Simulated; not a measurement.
# Ti2AlN: how settings move the results

An exercise on one series of results from a longer session: the logs are not shown, and one member is left open.

Method: DFT PBE, scalar-relativistic, plane waves, PAW.

## The starting structure

It takes space group P6_3/mmc (No. 194, hexagonal). Conventional cell: a = 2.980 Å, b = 2.980 Å, c = 13.624 Å, α = 90.00°, β = 90.00°, γ = 120.00°. Ti (site symmetry 3m) is surrounded by 3 N at 2.08 Å. Al (site symmetry -6m2) is surrounded by 6 Ti at 2.82 Å and 6 Al at 2.98 Å. Around N (site symmetry -3m) lie 6 Ti at 2.08 Å.

As a file:

```cif
data_structure
_symmetry_space_group_name_H-M 'P 1'
_symmetry_Int_Tables_number 1
_cell_length_a 2.9800
_cell_length_b 2.9800
_cell_length_c 13.6244
_cell_angle_alpha 90.000
_cell_angle_beta 90.000
_cell_angle_gamma 120.000
_cell_volume 104.78
loop_
_atom_site_label
_atom_site_type_symbol
_atom_site_fract_x
_atom_site_fract_y
_atom_site_fract_z
_atom_site_occupancy
Ti1 Ti 0.33333 0.66667 0.08584 1
Ti2 Ti 0.66667 0.33333 0.58584 1
Ti3 Ti 0.66667 0.33333 0.91416 1
Ti4 Ti 0.33333 0.66667 0.41416 1
Al1 Al 0.33333 0.66667 0.75000 1
Al2 Al 0.66667 0.33333 0.25000 1
N1 N 0.00000 0.00000 0.00000 1
N2 N 0.00000 0.00000 0.50000 1
```

Source of the structure: the Materials Project (structure only). It is taken as it stands there.

## The base run, which the others are set against

Contents of input.yaml:

```yaml
crystal:
  lattice:
    - [2.9800311064, 0.0, 0.0]
    - [-1.4900155532, 2.5807826422, 0.0]
    - [0.0, 0.0, 13.62440329]
  atoms:
    - { symbol: Ti, position: [0.33333333, 0.66666667, 0.08584332] }
    - { symbol: Ti, position: [0.66666667, 0.33333333, 0.58584332] }
    - { symbol: Ti, position: [0.66666667, 0.33333333, 0.91415668] }
    - { symbol: Ti, position: [0.33333333, 0.66666667, 0.41415668] }
    - { symbol: Al, position: [0.33333333, 0.66666667, 0.75] }
    - { symbol: Al, position: [0.66666667, 0.33333333, 0.25] }
    - { symbol: "N", position: [0.0, 0.0, 0.0] }
    - { symbol: "N", position: [0.0, 0.0, 0.5] }
basis:
  ecutwfc: 420
kpoints:
  mp_grid: { grid: [12, 12, 4] }
hamiltonian:
  xc: pbe
scf:
  occupations: { method: gaussian, width: 0.1 }
output:
  forces: true
  stress: true
  eigenvalues: true
  populations: true
```

Its results, from an earlier run: -1481.3834 eV/atom at zero smearing, pressure 1.42 GPa, largest force 0.132 eV/Å, no gap on the mesh, in 7 SCF cycles and 17 s.

Set-up of the first run:

Contents of input.yaml:

```yaml
crystal:
  lattice:
    - [2.9800311064, 0.0, 0.0]
    - [-1.4900155532, 2.5807826422, 0.0]
    - [0.0, 0.0, 13.62440329]
  atoms:
    - { symbol: Ti, position: [0.3333333333, 0.6666666667, 0.08584332] }
    - { symbol: Ti, position: [0.6666666667, 0.3333333333, 0.58584332] }
    - { symbol: Ti, position: [0.6666666667, 0.3333333333, 0.91415668] }
    - { symbol: Ti, position: [0.3333333333, 0.6666666667, 0.41415668] }
    - { symbol: Al, position: [0.3333333333, 0.6666666667, 0.75] }
    - { symbol: Al, position: [0.6666666667, 0.3333333333, 0.25] }
    - { symbol: "N", position: [0.0, 0.0, 0.0] }
    - { symbol: "N", position: [0.0, 0.0, 0.5] }
basis:
  ecutwfc: 250
kpoints:
  mp_grid: { grid: [12, 12, 4] }
hamiltonian:
  xc: pbe
scf:
  occupations: { method: gaussian, width: 0.1 }
output:
  forces: true
  stress: true
  eigenvalues: true
relax:
  adjacent_minimum: "off"
  f_tol: 0.01
  max_steps: 60
  cell: { stress_tol: 0.05 }
```

On the command line:

```console
$ dft run input.yaml --threads 2 --pin off --max-ram 5120MiB --backend cpu --events-out ev --progress --plain --runs-dir out
```

Among the steps run: Relaxing with cutoff 250 eV; Relaxation, cutoff: 350 eV; Relaxation, cutoff: 520 eV; Relaxation, cutoff: 650 eV.

One of the session's tables, all rows but one given; the rest of the session is left out.

It belongs to the step «The sweep of the cutoff of a full relaxation side by side». 

| cutoff | a (Å) | c (Å) |
| --- | --- | --- |
| 250 | 2.961 | 13.723 |
| 350 | ? | ? |
| 420 | 2.993 | 13.646 |
| 520 | 2.994 | 13.647 |
| 650 | 2.994 | 13.647 |

Estimate the missing values for cutoff = 350.

Worked estimate for «a (Å)». A straight line through the neighbours (250, 2.961) and (420, 2.993) gives 2.961 + (2.993 − 2.961) × (350 − 250) / (420 − 250) = 2.980; a parabola fitted to 3 rows on both sides gives 2.984.

**Answer.** a (Å): 2.994; c (Å): 13.646. In «a (Å)» the line misses by -0.014 and the parabola by -0.010.

To keep in mind: The settings are coarse, so take the values as rough. Warnings in the runs' records: cutoff below recommended.

Wall-clock times with 8 atoms in the input, where recorded: PBE single point, 17 s; PBE cell relaxation (4 runs), 97 s to 3.1 min each. They ran on 2 threads of Intel Xeon at 2.5 GHz (Skylake/Cascade Lake). This isn't a like-for-like benchmark. The hosts were shared, so the times are rough. The program was a development build.
